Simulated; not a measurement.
## What moves the field gradients of KAuCl4?

Cell of run 1: a COD entry, atoms as given.

```cif
data_KAuCl4
_symmetry_space_group_name_H-M 'P2_1/c'
_symmetry_Int_Tables_number 14
_cell_length_a 8.6190
_cell_length_b 6.3500
_cell_length_c 12.1690
_cell_angle_alpha 90.000
_cell_angle_beta 95.720
_cell_angle_gamma 90.000
loop_
_atom_site_label
_atom_site_type_symbol
_atom_site_symmetry_multiplicity
_atom_site_Wyckoff_symbol
_atom_site_fract_x
_atom_site_fract_y
_atom_site_fract_z
K K 4 e 0.7869 0.4533 0.3173
Au5 Au 2 c 0.0000 0.5000 0.0000
Au7 Au 2 d 0.5000 0.5000 0.0000
Cl9 Cl 4 e 0.8716 0.7950 0.0487
Cl13 Cl 4 e 0.6679 0.2438 0.0691
Cl17 Cl 4 e 0.5066 0.6539 0.1699
Cl21 Cl 4 e 0.0970 0.4530 0.1802
```

One atom of each set is listed.

Relaxed positions (PBE, cell held):

K (0.7881, 0.4517, 0.3178)
Au5 (0.0000, 0.5000, 0.0000)
Au7 (0.5000, 0.5000, 0.0000)
Cl9 (0.8700, 0.7988, 0.0490)
Cl13 (0.6677, 0.2382, 0.0710)
Cl17 (0.5069, 0.6554, 0.1721)
Cl21 (0.0980, 0.4508, 0.1824)

All runs are DFT with the program (plane waves and PAW, scalar-relativistic unless spin–orbit coupling is named, Γ-centred meshes, Fermi–Dirac smearing where given) in this cell.

Run 1: PBE, atoms as given; 420 eV, 4×5×3 k-points, smearing 0.02 eV.
Run 2: PBE, atoms relaxed; 420 eV, 4×5×3 k-points, smearing 0.02 eV.
Run 3: r2SCAN, at the relaxed atoms; 500 eV, 4×5×3 k-points, smearing 0.02 eV.

```json
{"run": "1", "Au5 V_zz (η)": "-4.89 (0.26)", "Au7 V_zz (η)": "-2.61 (0.31)", "Cl13 V_zz (η)": "28.5 (0.05)", "Cl17 V_zz (η)": "29.1 (0.07)", "Cl21 V_zz (η)": "28.2 (0.07)"}
{"run": "2", "Au5 V_zz (η)": "-7.89 (0.16)", "Au7 V_zz (η)": "-6.20 (0.23)", "Cl13 V_zz (η)": "29.0 (0.05)", "Cl17 V_zz (η)": "29.6 (0.08)", "Cl21 V_zz (η)": "28.7 (0.06)"}
{"run": "3", "Au5 V_zz (η)": "?", "Au7 V_zz (η)": "?", "Cl13 V_zz (η)": "?", "Cl17 V_zz (η)": "?", "Cl21 V_zz (η)": "?"}
```

V_zz in 10²¹ V/m²; 5 of the 7 sets of like atoms are followed.

Task: Estimate the row of run 3.

Result: Au5: -3.08 (0.42); Au7: 1.38 (0.81); Cl13: 28.3 (0.06); Cl17: 29.0 (0.07); Cl21: 28.0 (0.07). It lies nearest to run 1, from whose tensors on these sites it differs by 1.86 at most (largest principal value of the difference, on Au5). Taken one at a time, the functional (r2SCAN with its higher cutoff) moves the tensors on these sites by up to 5.05 (largest principal value of the change, on Au7), the positions of the atoms (as given or relaxed) by 3.63 (Au7). On some sites the largest principal value moves to another axis from run to run, and the sign of V_zz can flip with it.

Leaving out spin–orbit coupling shifts gradients on Au by a few per cent, and by more where contributions nearly cancel. With these PAW files V_zz is typically within 2 to 3 % of all-electron values, but misses above 10 % occur on Au. In run 1 the atoms aren't at the calculated equilibrium (largest force 0.46 eV/Å).

Timing: 3 timed runs behind this (inputs of 24 atoms) needed 3.1 to 5.7 min of wall time each, on one thread of Arm Neoverse V2. Launch command: `dft run input.yaml --threads 1 --pin off --max-ram 3072MiB --backend cpu --events-out ev --progress --plain --runs-dir out`. The hosts were shared, and the program was a development build.
